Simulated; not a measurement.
# GaPO₄: do energies and stresses tell the same story?

Method: DFT PBE, scalar-relativistic, plane waves, PAW.

Settings: cutoff 420 eV, Γ-centred mesh 6×6×2 on the computed 18-atom cell, Gaussian smearing of 0.02 eV; no spin polarisation.

Relaxed cell: P3_121, a = 5.009 Å, b = 5.009 Å, c = 11.257 Å, α = 90.00°, β = 90.00°, γ = 120.00°, 18 atoms in the primitive cell.

Energies at zero smearing and pressures from the stress tensor, at volumes with shape and atoms relaxed:
```json
{"V (Å³/atom)": "11.960", "E − E(first) (meV/atom)": "0.00", "P (GPa)": "6.01"}
{"V (Å³/atom)": "12.368", "E − E(first) (meV/atom)": "-12.83", "P (GPa)": "4.17"}
{"V (Å³/atom)": "12.775", "E − E(first) (meV/atom)": "-21.34", "P (GPa)": "2.57"}
{"V (Å³/atom)": "13.183", "E − E(first) (meV/atom)": "-26.10", "P (GPa)": "1.21"}
{"V (Å³/atom)": "13.591", "E − E(first) (meV/atom)": "-27.63", "P (GPa)": "0.01"}
{"V (Å³/atom)": "13.999", "E − E(first) (meV/atom)": "-26.31", "P (GPa)": "-1.02"}
{"V (Å³/atom)": "14.406", "E − E(first) (meV/atom)": "-22.50", "P (GPa)": "-1.93"}
{"V (Å³/atom)": "14.950", "E − E(first) (meV/atom)": "-14.16", "P (GPa)": "-2.98"}
```

Q: Check P = −dE/dV between neighbouring volumes, and get the bulk modulus from the pressures alone.

A: With 1 eV/Å³ = 160.2 GPa:
```
middle V (Å³/atom)  −ΔE/ΔV (GPa) mean P (GPa)
            12.164         5.041         5.088
            12.572         3.345         3.371
            12.979         1.872         1.891
            13.387         0.599         0.608
            13.795        -0.519        -0.508
            14.202        -1.496        -1.478
            14.678        -2.458        -2.454
```

The two differ by 0.05 GPa at most. The mean of two end pressures misses the average over a step by about ΔV² P″/12, up to 0.02 GPa here; with that taken off 0.02 GPa remains. Around V = 13.591 Å³/atom, the two neighbours give B = −V ΔP/ΔV = 13.591 × 2.23 / 0.815 = 37.2 GPa, against B0 = 37.0 GPa from the Birch–Murnaghan fit of the energies.

Cost: 9 runs of about 35 core-minutes in all, on Arm Neoverse V2 (shared hosts).